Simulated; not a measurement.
# GaAs: the cost of one run

Program: an electronic-structure code. Level of theory: DFT PBE, scalar-relativistic, plane waves, PAW. These are calculated values, not measurements.

3 further runs of the same task are left out: 3 set aside as unsound or not needed.

## (1) The structure to begin with

Symmetry: P6_3mc, No. 186, hexagonal system. The conventional cell has a = 4.050 Å, b = 4.050 Å, c = 6.673 Å, α = 90.00°, β = 90.00°, γ = 120.00°. Around Ga (site symmetry 3m) lie 4 As at 2.48 to 2.50 Å. Around As (site symmetry 3m) lie 4 Ga at 2.48 to 2.50 Å.

As a file:

```
CELL_PARAMETERS angstrom
4.04953 0.00000 0.00000
-2.02477 3.50700 0.00000
0.00000 0.00000 6.67345
ATOMIC_POSITIONS crystal
Ga 0.33333 0.66667 0.99991
Ga 0.66667 0.33333 0.49991
As 0.33333 0.66667 0.37409
As 0.66667 0.33333 0.87409
```

It goes back to an entry of the Materials Project, which need not be the stable form.

It is the result of an earlier relaxation at this level (volume 23.69 Å³/atom; gap on the mesh: 0.18 eV).

## (2) Plan of the line

The energy is mapped over two homogeneous strains (x along [1 0 0], y along [1 2 0], z along [0 0 1] of the conventional cell).

- engineering shear strain xy: 5 values from −14 to 14 %
- equal normal strain along x and y: 5 values from −7.0 to 7.0 %

Nothing else is relaxed (fractional coordinates fixed). Energies count from the relaxed crystal. Points are written as (first, second).

## (3) The run at (−14 %, −7.0 %)

File input.yaml:

```yaml
crystal:
  lattice:
    - [3.7660673392, -0.2834674342, 0.0]
    - [-2.1285236687, 3.4032437052, 0.0]
    - [0.0, 0.0, 6.6734502179]
  atoms:
    - { symbol: Ga, position: [0.3333333333, 0.6666666667, 0.9999082723] }
    - { symbol: Ga, position: [0.6666666667, 0.3333333333, 0.4999082723] }
    - { symbol: As, position: [0.3333333333, 0.6666666667, 0.3740917277] }
    - { symbol: As, position: [0.6666666667, 0.3333333333, 0.8740917277] }
basis:
  ecutwfc: 420
kpoints:
  mp_grid: { grid: [9, 9, 6] }
hamiltonian:
  xc: pbe
  pseudopotentials: { kind: paw, paw: { folder: soft_1 } }
scf:
  occupations: { method: gaussian, width: 0.03 }
output:
  forces: true
  stress: true
  eigenvalues: true
```

Command:

```bash
$ dft run input.yaml --threads 1 --pin off --max-ram 2048MiB --backend cpu --events-out ev --progress --plain --runs-dir out
```

What time and memory should one allow on 1 thread of Arm Neoverse N1, shared host?

About 82 s, with a peak of 0.56 GiB.
